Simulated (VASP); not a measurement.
Runs of VASP 6.6.1 on AlP. Symmetry: F-43m, No. 216, cubic system. The conventional cell has a = 5.451 Å, b = 5.451 Å, c = 5.451 Å, α = 90.00°, β = 90.00°, γ = 90.00°. P (site symmetry -43m) has 4 Al at 2.36 Å as nearest neighbours. Al (site symmetry -43m) is surrounded by 4 P at 2.36 Å. 

```tsv
task	level	potentials or basis	spin	cell	k mesh	cutoff (eV)	smearing	monkhorst-Pack mesh	optimiser	other keys	mesh quality	gap on the mesh (eV)	pressure (GPa)
single point	LDA	VASP PAW LDA potentials, release 54 (P, Al)	off	as given	8 × 8 × 8	520	gaussian 0.05 eV	-	-	-	not flagged	(a)	-0.8
single point	PBE	VASP PAW PBE potentials, release 64 (P_GW, Al_GW)	off	as given	4 × 4 × 4	400	gaussian 0.02 eV	-	-	-	coarse	1.55	3.0
single point	PBE+D4	VASP PAW PBE potentials, release 64 (P_h, Al)	off	as given	8 × 8 × 8	900	fermi-dirac 0.02 eV	-	-	ISYM = 1; LASPH = no	not flagged	1.57	0.0
relaxation of cell and atoms	PBEsol+D3(BJ)	VASP PAW PBE potentials, release 64 (P_h, Al)	collinear, ferromagnetic start	relaxed	8 × 8 × 8	980	fermi-dirac 0.02 eV	-	vasp	-	not flagged	(b)	0.0
```

Task: Fill in the values left out.

Result: (a) 1.43; (b) 1.40.

Caveats: some runs use coarse meshes; the PAW data sets were made with another functional, which shifts forces and pressure a little (some runs).

A k mesh can miss the band edges.

Wall time of the runs with 2 atoms in the input: PBE single point, 4.9 s; LDA single point, 11 s; PBE+D4 single point, 17 s; PBEsol+D3(BJ) cell relaxation, 81 s. They ran on one MPI rank of Intel Xeon 6975P-C (Granite Rapids). The times give a sense of scale, and aren't a controlled comparison. The hosts were shared, so the times are rough.
